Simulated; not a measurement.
# K3HS2O8: do the settings matter for the field gradients?

Cell: a measured structure from the Crystallography Open Database (COD), atoms as given.

Space group C2/c (No. 15); a = 14.7008, b = 5.6810, c = 9.7776 Å, β = 103.05°.

| site | Wyckoff | site symmetry | x | y | z |
| --- | --- | --- | --- | --- | --- |
| K1 | 4e | 2 | 0.5000 | 0.7441 | 0.7500 |
| K3 | 8f | 1 | 0.3057 | 0.2673 | 0.8480 |
| H | 4b | -1 | 0.5000 | 0.0000 | 0.5000 |
| S | 8f | 1 | 0.3840 | 0.2273 | 0.5382 |
| O13 | 8f | 1 | 0.3469 | 0.0234 | 0.5983 |
| O17 | 8f | 1 | 0.8696 | 0.9454 | 0.6080 |
| O21 | 8f | 1 | 0.3478 | 0.2400 | 0.3865 |
| O25 | 8f | 1 | 0.4898 | 0.1896 | 0.5616 |

One atom of each set is listed; the run and its k-mesh use a cell of 28 atoms with edges of 7.88, 7.88, 9.78 Å.

Reference run. The numbers come from a DFT calculation (PBE, plane waves and PAW, scalar-relativistic, 420 eV cutoff, Γ-centred 4×4×2 k-points, Fermi–Dirac smearing 0.02 eV).

(1) The input is changed as follows: `scf.n_extra_bands`: not typed → 8; `total_charge`: not typed → 1; `scf.occupations.method`: fermi_dirac → cold; `scf.occupations.width`: 0.02 → 0.025. What happens to V_zz (10²¹ V/m²) and η?

Results:

(1) 

```json
{"site": "K1", "V_zz reference": "-1.90", "η reference": "0.27", "V_zz changed": "-1.79", "η changed": "0.32"}
{"site": "K3", "V_zz reference": "0.74", "η reference": "0.29", "V_zz changed": "0.61", "η changed": "0.31"}
{"site": "H", "V_zz reference": "0.22", "η reference": "0.32", "V_zz changed": "0.21", "η changed": "0.43"}
{"site": "S", "V_zz reference": "3.29", "η reference": "0.11", "V_zz changed": "3.07", "η changed": "0.18"}
{"site": "O13", "V_zz reference": "12.18", "η reference": "0.06", "V_zz changed": "11.03", "η changed": "0.18"}
{"site": "O17", "V_zz reference": "12.16", "η reference": "0.05", "V_zz changed": "11.34", "η changed": "0.23"}
{"site": "O21", "V_zz reference": "12.21", "η reference": "0.05", "V_zz changed": "11.00", "η changed": "0.18"}
{"site": "O25", "V_zz reference": "12.68", "η reference": "0.69", "V_zz changed": "12.28", "η changed": "0.58"}
```

The largest change of V_zz is on O21, from 12.21 to 11.00. The whole tensor moves most on O17, by 2.01 along its most changed direction. In per cent, |V_zz| changes by -7 on S, -10 to -3 on O (all sites that start above 2). Where |V_zz| stays above 0.1, η moves most on O17, from 0.05 to 0.23. The changed cell holds a charge of +1 on a uniform background, so it isn't the neutral crystal. It has an odd number of electrons and no spin polarisation, so the extra carrier is shared by both spins and spread out, where a real one carries spin and can localise. The gap no longer holds the Fermi energy in the changed run, so its gradients also hang on the k-mesh and the smearing. SCF iterations: 8 and 17.

On the reference run: The calculated pressure of 5 GPa (PBE) comes partly from the unrelaxed atoms: it is 1.8 GPa once they are relaxed in the same cell. The largest force is 1.5 eV/Å, so the atoms aren't at the calculated equilibrium and relaxing them would move these values.

Timing: 3 timed runs behind this (inputs of 28 atoms) needed 62 s to 3.5 min of wall time each, on one thread of Arm Neoverse V2. Launch command: `dft run input.yaml --threads 1 --pin off --max-ram 3072MiB --backend cpu --events-out ev --progress --plain --runs-dir out`. The hosts were shared with other jobs. The program was a development build.
